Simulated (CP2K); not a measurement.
Crystal: NaBi.

```
Bi Na
1.0
     3.40520    0.00000    0.00000
     0.00000    3.40520    0.00000
     0.00000    0.00000    4.86714
Bi Na
1 1
Direct
  0.00000 0.00000 0.00000
  0.50000 0.50000 0.50000
```

The cell is a database's computed one.

Base run:

- Program: CP2K 2026.2
- Functional: revPBE
- Potentials or basis: POTENTIAL_UZH Bi GTH-PBE-q5, Na GTH-PBE-q9; TZVP-MOLOPT-PBE-GTH basis
- Density cutoff: 19048 eV
- k mesh: 8 × 8 × 6
- Occupations: fermi-dirac, width 0.05 eV
- Spin: no spin polarisation

Its results: band gap on the k mesh none (metal or under the smearing width); pressure 2.1 GPa.

Problem. The run is repeated on the same cell with these changes: functional from revPBE to PBEsol. What comes out?

Solution. Band gap on the k mesh none (metal or under the smearing width); pressure 0.7 GPa.

PBEsol binds more tightly than revPBE, so the same cell stands under less pressure.

Caveats: the potentials were made for another functional, which shifts forces and pressure; spin-orbit coupling is left out, which moves the levels of the heavy elements; the basis of atomic orbitals isn't converged, which shifts pressures, moduli and gaps.

Of two timed runs behind this (inputs of 2 atoms), the shorter took 39 s of wall time and the longer 41 s, on one thread of Arm Neoverse V2. Launch command: `OMP_NUM_THREADS=1 cp2k.psmp -i nabi_charges.inp -o nabi_charges.out`. The hosts were shared with other jobs, which can slow a run.
